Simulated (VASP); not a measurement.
RbCl:

```
Rb Cl
1.0
     3.93597    0.00000    0.00000
     0.00000    3.93597    0.00000
     0.00000    0.00000    3.93597
Rb Cl
1 1
Direct
  0.00000 0.00000 0.00000
  0.50000 0.50000 0.50000
```

Measurements of this composition are mostly on another form, of space group No. 225.

| Item | Value |
| --- | --- |
| Program | VASP 6.6.1 |
| Task | relaxation of cell and atoms |
| Functional | PBE |
| Potentials or basis | VASP PAW PBE potentials, release 64 (Rb_sv, Cl) |
| Cutoff | 600 eV |
| k mesh | 6 × 6 × 6 |
| Occupations | gaussian, width 0.02 eV |
| Spin | no spin polarisation |

At the start: pressure 1.0 GPa; volume 30.49 Å³/atom.

Q: How do energy, volume and symmetry change on relaxing?

A: Over 3 steps the energy falls by 4.6 meV/atom and the volume is 32.14 Å³/atom (+5.4 %); space group Pm-3m (No. 221, to 0.05 Å).

Step by step:
| step | energy change (eV) | largest force (eV/Å) | pressure (GPa) | volume (Å³) |
| --- | --- | --- | --- | --- |
| 1 | 0.0000 | 0.0000 | 0.97 | 60.98 |
| 2 | -0.0072 | 0.0000 | 0.44 | 62.62 |
| 3 | -0.0093 | 0.0000 | -0.02 | 64.27 |

Final structure:
```
CELL_PARAMETERS angstrom
4.00565 0.00000 0.00000
0.00000 4.00565 0.00000
0.00000 0.00000 4.00565
ATOMIC_POSITIONS crystal
Rb 0.00000 0.00000 0.00000
Cl 0.50000 0.50000 0.50000
```

Timing: the PBE cell relaxation behind this (2 atoms in its input) took 35 s on one MPI rank of Intel Xeon 6975P-C (Granite Rapids). Command: `mpirun -np 1 vasp_std > vasp.out`. The host was shared with other jobs, which can slow a run.
